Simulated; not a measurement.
**CaAl2H8: ²⁷Al NMR of the central transition**

Cell: a computed structure from the Materials Project (it need not be an observed phase).

Space group P2_1/c (No. 14); a = 4.2200, b = 11.8341, c = 4.3715 Å, β = 93.77°.

| site | Wyckoff | site symmetry | x | y | z |
| --- | --- | --- | --- | --- | --- |
| Ca | 2a | -1 | 0.0000 | 0.5000 | 0.5000 |
| Al | 4e | 1 | 0.6790 | 0.1846 | 0.3748 |
| H7 | 4e | 1 | 0.9085 | 0.1986 | 0.0500 |
| H11 | 4e | 1 | 0.9482 | 0.4071 | 0.0291 |
| H15 | 4e | 1 | 0.4808 | 0.0791 | 0.1808 |
| H19 | 4e | 1 | 0.4588 | 0.2950 | 0.1887 |

One atom of each set is listed.

All values are calculated (DFT, PBE, plane waves and PAW, scalar-relativistic, 420 eV cutoff, Γ-centred 7×3×7 k-points, Fermi–Dirac smearing 0.02 eV), not measured.

²⁷Al has I = 5/2 and Q = 146.6 mb (Pyykkö 2018); at 11.7 T its Larmor frequency is ν₀ = 129.9 MHz. Only the quadrupole interaction is simulated: positions count from each site's isotropic chemical shift, and J coupling is left out, as are shift anisotropy and dipolar coupling, which fast spinning averages.

(1) Give C_Q, η, the quadrupolar product P_Q = |C_Q|(1 + η²/3)^½, the second-order isotropic shift and the breadth of the pattern (fast magic-angle spinning) for each Al site.

Results:

(1) 

```
site         first shell  C_Q (MHz)     η  P_Q (MHz)  δ_QIS (ppm)  breadth (kHz)
  Al  6 H at 1.68–1.83 Å       4.19  0.65       4.48        -7.12           2.14
```

δ_QIS = −(ν_Q²/30ν₀²)[I(I+1) − 3/4](1 + η²/3) × 10⁶ ppm with ν_Q = 3|C_Q|/[2I(2I−1)]; it falls as 1/B₀² in ppm, and the breadth as 1/B₀ in kHz.

Timing: the run behind this (22 atoms in its input) took 55 s of wall time on one thread of Arm Neoverse N1. The command was `dft run input.yaml --threads 1 --pin off --max-ram 2560MiB --backend cpu --events-out ev --progress --plain --runs-dir out`. The host was shared, and the program was a development build.
